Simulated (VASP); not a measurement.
# HgSe (F-43m) in VASP: further runs, part 3 of 3

VASP 6.6.1.

### 4 Band structure, PBEsol

The input, POSCAR:

```
HgSe
1.0
    0.0000000000      3.0390000000      3.0390000000
    3.0390000000      0.0000000000      3.0390000000
    3.0390000000      3.0390000000      0.0000000000
Hg Se
1 1
Direct
    0.0000000000      0.0000000000      0.0000000000
    0.7500000000      0.7500000000      0.7500000000
```

The input, INCAR.step1:

```
SYSTEM = HgSe
ALGO = Fast
EDIFF = 1E-6
ENCUT = 520
GGA = PS
ISIF = 2
ISMEAR = -1
LASPH = .TRUE.
LCHARG = .TRUE.
LREAL = .FALSE.
LWAVE = .FALSE.
NBANDS = 16
NELM = 80
PREC = Accurate
SIGMA = 0.05
```

The input, KPOINTS.step1:

```
k-points
0
G
  8 8 8
  0 0 0
```

The input, INCAR.step2:

```
SYSTEM = HgSe
ALGO = Fast
EDIFF = 1E-6
ENCUT = 520
GGA = PS
ICHARG = 11
ISIF = 2
ISMEAR = 0
LASPH = .TRUE.
LCHARG = .FALSE.
LREAL = .FALSE.
LWAVE = .FALSE.
NBANDS = 16
NELM = 80
PREC = Accurate
SIGMA = 0.05
```

The input, KPOINTS.step2:

```
path GXWKGLUWLK,UX
10
line-mode
reciprocal
 0.0000000000  0.0000000000  0.0000000000  G
 0.5000000000  0.0000000000  0.5000000000  X

 0.5000000000  0.0000000000  0.5000000000  X
 0.5000000000  0.2500000000  0.7500000000  W

 0.5000000000  0.2500000000  0.7500000000  W
 0.3750000000  0.3750000000  0.7500000000  K

 0.3750000000  0.3750000000  0.7500000000  K
 0.0000000000  0.0000000000  0.0000000000  G

 0.0000000000  0.0000000000  0.0000000000  G
 0.5000000000  0.5000000000  0.5000000000  L

 0.5000000000  0.5000000000  0.5000000000  L
 0.6250000000  0.2500000000  0.6250000000  U

 0.6250000000  0.2500000000  0.6250000000  U
 0.5000000000  0.2500000000  0.7500000000  W

 0.5000000000  0.2500000000  0.7500000000  W
 0.5000000000  0.5000000000  0.5000000000  L

 0.5000000000  0.5000000000  0.5000000000  L
 0.3750000000  0.3750000000  0.7500000000  K

 0.6250000000  0.2500000000  0.6250000000  U
 0.5000000000  0.0000000000  0.5000000000  X
```

Potentials or basis: VASP PAW PBE potentials, release 64 (Hg, Se).

The run is started by

```bash
$ cat potpaw_PBE.64/Hg/POTCAR potpaw_PBE.64/Se/POTCAR > POTCAR
$ cp INCAR.step1 INCAR
$ cp KPOINTS.step1 KPOINTS
$ mpirun -np 1 vasp_std > vasp.out
$ cp INCAR.step2 INCAR
$ cp KPOINTS.step2 KPOINTS
$ mpirun -np 1 vasp_std > vasp.out
```

OUTCAR:

```text
SYSTEM = HgSe
   EDIFF = 1E-6
   ENCUT = 520
   GGA = PS
   ICHARG = 11
   ISIF = 2
   ISMEAR = 0
   LASPH = .TRUE.
   LREAL = .FALSE.
   NELM = 80
   PREC = Accurate

 ion  position               nearest neighbor table
   1  0.000  0.000  0.000-   2 2.63   2 2.63   2 2.63   2 2.63
   2  0.750  0.750  0.750-   1 2.63   1 2.63   1 2.63   1 2.63

  LATTYP: Found a face centered cubic cell.
 ALAT       =     6.0780000000

  Lattice vectors:

 A1 = (   0.0000000000,   3.0390000000,   3.0390000000)
 A2 = (   3.0390000000,   0.0000000000,   3.0390000000)
 A3 = (   3.0390000000,   3.0390000000,   0.0000000000)

Analysis of symmetry for initial positions (statically):
=====================================================================
 Subroutine PRICEL returns:
 Original cell was already a primitive cell.

 Routine SETGRP: Setting up the symmetry group for a
 face centered cubic supercell.

 Subroutine GETGRP returns: Found 24 space group operations
 (whereof 24 operations were pure point group operations)
 out of a pool of 48 trial point group operations.

The static configuration has the point symmetry T_d .

Analysis of symmetry for dynamics (positions and initial velocities):
=====================================================================
 Subroutine PRICEL returns:
 Original cell was already a primitive cell.

 Routine SETGRP: Setting up the symmetry group for a
 face centered cubic supercell.

 Subroutine GETGRP returns: Found 24 space group operations
 (whereof 24 operations were pure point group operations)
 out of a pool of 48 trial point group operations.

The dynamic configuration has the point symmetry T_d .

 Subroutine INISYM returns: Found 24 space group operations
 (whereof 24 operations are pure point group operations),
 and found     1 'primitive' translations

----------------------------------------------------------------------------------------

                                     Primitive cell

  volume of cell :      56.1335

  direct lattice vectors                    reciprocal lattice vectors
     0.000000000  3.039000000  3.039000000    -0.164527805  0.164527805  0.164527805
     3.039000000  0.000000000  3.039000000     0.164527805 -0.164527805  0.164527805
     3.039000000  3.039000000  0.000000000     0.164527805  0.164527805 -0.164527805

  length of vectors
     4.297795016  4.297795016  4.297795016     0.284970518  0.284970518  0.284970518

  position of ions in fractional coordinates (direct lattice)
     0.000000000  0.000000000  0.000000000
     0.750000000  0.750000000  0.750000000

  ion indices of the primitive-cell ions
   primitive index   ion index
                 1           1
                 2           2

----------------------------------------------------------------------------------------

 KPOINTS: path GXWKGLUWLK,UX

Interpolating k-points between supplied coordinates.

 Line segments in fractional coordinates (reciprocal lattice):
    0.000000  0.000000  0.000000  ...  0.500000  0.000000  0.500000
    0.500000  0.000000  0.500000  ...  0.500000  0.250000  0.750000
    0.500000  0.250000  0.750000  ...  0.375000  0.375000  0.750000
    0.375000  0.375000  0.750000  ...  0.000000  0.000000  0.000000
    0.000000  0.000000  0.000000  ...  0.500000  0.500000  0.500000
    0.500000  0.500000  0.500000  ...  0.625000  0.250000  0.625000
    0.625000  0.250000  0.625000  ...  0.500000  0.250000  0.750000
    0.500000  0.250000  0.750000  ...  0.500000  0.500000  0.500000
    0.500000  0.500000  0.500000  ...  0.375000  0.375000  0.750000
    0.625000  0.250000  0.625000  ...  0.500000  0.000000  0.500000

 Generated    10 points on each line segment, for a total of    100 k-points:

 Following reciprocal coordinates:
            Coordinates               Weight
  0.000000  0.000000  0.000000      0.010000
  0.055556  0.000000  0.055556      0.010000
  0.111111  0.000000  0.111111      0.010000
  0.166667  0.000000  0.166667      0.010000
  0.222222  0.000000  0.222222      0.010000
  0.277778  0.000000  0.277778      0.010000
[... 16 lines left out ...]
  0.472222  0.277778  0.750000      0.010000
  0.458333  0.291667  0.750000      0.010000
 [... further k-points ...]
   k-points           NKPTS =    100   k-points in BZ     NKDIM =    100   number of bands    NBANDS=     16
   number of dos      NEDOS =    301   number of ions     NIONS =      2
   total plane-waves  NPLWV =  32768
   dimension x,y,z NGX =    32 NGY =   32 NGZ =   32
   dimension x,y,z NGXF=    64 NGYF=   64 NGZF=   64
   ions per type =               1   1
   NGX,Y,Z   is equivalent  to a cutoff of  12.38, 12.38, 12.38 a.u.
   NGXF,Y,Z  is equivalent  to a cutoff of  24.76, 24.76, 24.76 a.u.
 SYSTEM =  HgSe
   PREC   = accura    normal or accurate (medium, high low for compatibility)
   ISTART =      0    job   : 0-new  1-cont  2-samecut
   ICHARG =     11    charge: 1-file 2-atom 10-const
   ISPIN  =      1    spin polarized calculation?
   LNONCOLLINEAR =      F non collinear calculations
   LSORBIT =      F    spin-orbit coupling
   LASPH  =      T    aspherical Exc in radial PAW
   ENCUT  =  520.0 eV  38.22 Ry    6.18 a.u.   7.99  7.99  7.99*2*pi/ulx,y,z
   NELM   =     80;   NELMIN=  2; NELMDL=  0     # of ELM steps
   EDIFF  = 0.1E-05   stopping-criterion for ELM
   LREAL  =      F    real-space projection
   EDIFFG = 0.1E-04   stopping-criterion for IOM
   NSW    =      0    number of steps for IOM
   IBRION =     -1    ionic relax: 0-MD 1-quasi-New 2-CG
   NFREE  =      0    steps in history (QN), initial steepest desc. (CG)
   ISIF   =      2    stress and relaxation
   ISYM   =      2    0-nonsym 1-usesym 2-fastsym
   POTIM  = 0.5000    time-step for ionic-motion
   TEBEG  =    0.0;   TEEND  =   0.0 temperature during run
   PSTRESS=    0.0 pullay stress
   NELECT =      18.0000    total number of electrons
   NUPDOWN=      -1.0000    fix difference up-down
   EMIN   =  10.00;   EMAX   =-10.00  energy-range for DOS
   EFERMI =   0.00;   METHOD = LEGACY
   ISMEAR =     0;   SIGMA  =   0.05  broadening in eV -4-tet -1-fermi 0-gaus
   EFERMI_NEDOS =   21; number of points for ismear=-14 and -15
   IALGO  =     68    algorithm
   IMIX   =      4    mixing-type and parameters
     AMIX     =   0.40;   BMIX     =  1.00
     AMIX_MAG =   1.60;   BMIX_MAG =  1.00
  volume/ion in A,a.u.               =      28.07       189.40
  Fermi-wavevector in a.u.,A,eV,Ry     =   1.120534  2.117502 17.083421  1.255596
  Thomas-Fermi vector in A             =   2.257181
   LORBIT       =      0    0 simple, 1 ext, 2 COOP (PROOUT), +10 PAW based schemes
   GGA     = PS    functional components
   LHFCALC =     F    Hartree Fock is set to
   AEXX    =    0.0000 exact exchange contribution
   IVDW    =     0    specifies the selected vdW correction
   LEPSILON=     F    determine dielectric tensor
   LRPA    =     F    only Hartree local field effects (RPA)
 non-spin polarized calculation
 RMM-DIIS sequential band-by-band and
 Gauss-broadening in eV      SIGMA  =   0.05
  energy-cutoff  :      520.00
  volume of cell :       56.13
 maximum number of plane-waves:      1540
 NGX is ok and might be reduce to    32

 number of electron      18.0000004 magnetization

 Free energy of the ion-electron system (eV)
  ---------------------------------------------------
  ext. energy  EPLUGINS =         0.00000000
  ---------------------------------------------------
  free energy    TOTEN  =        -5.06828584 eV

  energy without entropy =       -5.06572732  energy(sigma->0) =       -5.06700658

 E-fermi :   1.6506     XC(G=0):  -9.2659

 val. band max:        1.6326455677   @ k =   0.0000   0.0000   0.0000
 cond. band min:       1.8139644843   @ k =   0.0556   0.0556   0.0556
 fundamental gap:      0.1813189166
 Fermi energy:         1.6506405404

 k-point     1 :       0.0000    0.0000    0.0000
  band No.  band energies     occupation
      1     -11.8775      2.00000
      2      -5.5579      2.00000
      3      -5.5579      2.00000
      4      -5.5579      2.00000
      5      -4.7993      2.00000
      6      -4.7993      2.00000
[... 8 lines left out ...]
     15      12.9127      0.00000
     16      12.9138      0.00000
[... 419 lines left out ...]
 k-point    24 :       0.4583    0.2917    0.7500
  band No.  band energies     occupation
      1     -11.2309      2.00000
      2      -5.2793      2.00000
      3      -5.1570      2.00000
      4      -4.9221      2.00000
      5      -4.8130      2.00000
      6      -4.2149      2.00000
[... 8 lines left out ...]
     15      13.5724      0.00000
     16      14.6217      0.00000

 [... further k-points ...]
[... 5 lines left out ...]
  --------------------------------------------------------------------------------------
  -------------------------------------------------------------------------------------
  Total       -0.2865916     -0.2865916     -0.2865916      0.0000000      0.0000000      0.0000000
  in kB       -8.1799737     -8.1799737     -8.1799737      0.0000000      0.0000000      0.0000000
  external PRESSURE =      -8.1799737 kB  Pullay stress =       0.0000000 kB

 VOLUME and BASIS-vectors are now :
 -----------------------------------------------------------------------------
  energy-cutoff  :      520.00
  volume of cell :       56.13
      direct lattice vectors                 reciprocal lattice vectors
     0.000000000  3.039000000  3.039000000    -0.164527805  0.164527805  0.164527805
     3.039000000  0.000000000  3.039000000     0.164527805 -0.164527805  0.164527805
     3.039000000  3.039000000  0.000000000     0.164527805  0.164527805 -0.164527805

 POSITION                                       TOTAL-FORCE (eV/Angst)
 -----------------------------------------------------------------------------------
      0.00000      0.00000      0.00000         0.000000      0.000000      0.000000
      4.55850      4.55850      4.55850        -0.000000     -0.000000     -0.000000
 -----------------------------------------------------------------------------------
    total drift:                                0.000000      0.000000      0.000000

  FREE ENERGIE OF THE ION-ELECTRON SYSTEM (eV)
  ---------------------------------------------------
  free  energy   TOTEN  =        -5.0682858416 eV

  energy  without entropy=       -5.0657273244  energy(sigma->0) =       -5.06700658
```

Run time: 51 s. Hardware: 1 thread of Intel Xeon Platinum 8259CL at 2.50GHz (Skylake/Cascade Lake), shared host; peak memory 0.23 GiB.

Results:

```yaml
Band_gap_along_the_path: none (metal or under the smearing width)
```

Levels at the corners of the path, in eV from the Fermi level:
```csv
point,band 7,band 8,band 9,band 10,band 11,band 12
Γ,-1.09,-0.05,-0.05,-0.05,5.36,5.36
X,-5.20,-2.39,-2.39,2.66,2.81,8.29
X,-5.20,-2.39,-2.39,2.66,2.81,8.29
W,-5.41,-2.85,-2.52,3.55,4.98,5.94
W,-5.41,-2.85,-2.52,3.55,4.98,5.94
K,-5.37,-3.00,-1.97,2.81,4.35,7.77
K,-5.37,-3.00,-1.97,2.81,4.35,7.77
Γ,-1.09,-0.05,-0.05,-0.05,5.36,5.36
Γ,-1.09,-0.05,-0.05,-0.05,5.36,5.36
L,-5.65,-1.04,-1.04,0.97,6.12,6.12
L,-5.65,-1.04,-1.04,0.97,6.12,6.12
U,-5.37,-3.00,-1.97,2.81,4.35,7.77
U,-5.37,-3.00,-1.97,2.81,4.35,7.77
W,-5.41,-2.85,-2.52,3.55,4.98,5.94
W,-5.41,-2.85,-2.52,3.55,4.98,5.94
L,-5.65,-1.04,-1.04,0.97,6.12,6.12
L,-5.65,-1.04,-1.04,0.97,6.12,6.12
K,-5.37,-3.00,-1.97,2.81,4.35,7.77
U,-5.37,-3.00,-1.97,2.81,4.35,7.77
X,-5.20,-2.39,-2.39,2.66,2.81,8.29
```

Caveat: the log is that of the step along the path at fixed density, whose energy, stress, charges and moments have no meaning; the PAW data sets were made with another functional, which shifts forces and pressure a little; spin-orbit coupling is left out, which moves the levels of the heavy elements.

### 5 For comparison

An earlier run on the cell as given: functional PBEsol; potentials or basis VASP PAW PBE potentials, release 64 (Hg, Se); cutoff 520 eV; k mesh 8 × 8 × 8; occupations fermi-dirac, width 0.05 eV; no spin polarisation.

* Pressure: 1.8 GPa
* Band gap on the k mesh: none (metal or under the smearing width)

### 6 Summary

```tsv
task	level	potentials or basis	spin	k mesh	ladder	pressure (GPa)
band structure	LDA	VASP PAW LDA potentials, release 64 (Hg, Se)	off	8 × 8 × 8	-	0.1
band structure	LDA	VASP PAW LDA potentials, release 64 (Hg, Se)	SOC, no magnetisation	6 × 6 × 6	-	-0.3
band structure	PBEsol	VASP PAW PBE potentials, release 64 (Hg, Se)	off	8 × 8 × 8	-	-
single point	PBEsol	VASP PAW PBE potentials, release 64 (Hg, Se)	off	8 × 8 × 8	free	1.8
```

Alike in all rows: cell as given; cutoff (eV) 520; smearing fermi-dirac 0.05 eV.

Caveats: spin-orbit coupling is left out, which moves the levels of the heavy elements (some runs); the PAW data sets were made with another functional, which shifts forces and pressure a little (some runs).

Total energies depend on the potentials used, so only differences within one code and one set of settings carry meaning.
